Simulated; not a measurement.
## AgPd under changes of volume

One of the cells (16.002 Å³/atom); the others are scaled copies at fixed shape and fractional positions:

```xyz
2
Lattice="1.4119 0.8152 4.6344 -1.4119 0.8152 4.6344 0.0000 -1.6304 4.6344" Properties=species:S:1:pos:R:3 pbc="T T T"
Ag    0.0000    0.0000    0.0000
Pd    0.0000    0.0000    6.9515
```

The cell comes from a database or a generator and needn't be the stable form of this composition.

* Program: an electronic-structure code
* Functional: HSE06
* Potentials or basis: built-in PAW
* Cutoff: 420 eV (not typed: the program's choice for these potentials)
* k mesh: 6 × 6 × 6
* Occupations: fermi-dirac, width 0.05 eV
* Spin: no spin polarisation

```tsv
volume (Å³/atom)	energy over the lowest point (meV/atom)	pressure (GPa)
15.042	30.53	10.3
15.362	?	?
15.682	3.77	3.4
16.002	0.00	0.5
16.322	1.52	-2.0
16.642	7.71	-4.1
16.963	17.85	-5.9
```

Question: What does the run at 15.362 Å³/atom give?

Answer: Energy over the lowest point 13.69 meV/atom; pressure 6.6 GPa.

Worked out: A Birch-Murnaghan fit of order 3 (a polynomial in V^(-2/3)) to the other rows has its minimum at 16.06 Å³/atom with B0 = V·E''(V) = 130 GPa and B' = 6.1 at fixed shape and positions, which overstates the stiffness. It gives 13.64 meV/atom at 15.362 Å³/atom, against the run's 13.69, and -dE/dV = 6.6 GPa, against 6.6.

Energies are extrapolated to zero smearing.

Caveats: all runs use coarse meshes; the PAW data sets come from PBE, with cores solved anew for the run's functional, which leaves a small shift of forces and pressure; the thresholds are loose for stress.

Run times: 7 timed runs behind this (HSE06 single point; inputs of 2 atoms) took 13 to 17 s of wall time each (median 14 s), on one NVIDIA H100 GPU, with 2 threads of AMD EPYC 7R13 (Zen 3). The hosts were shared, and the program was a development build.
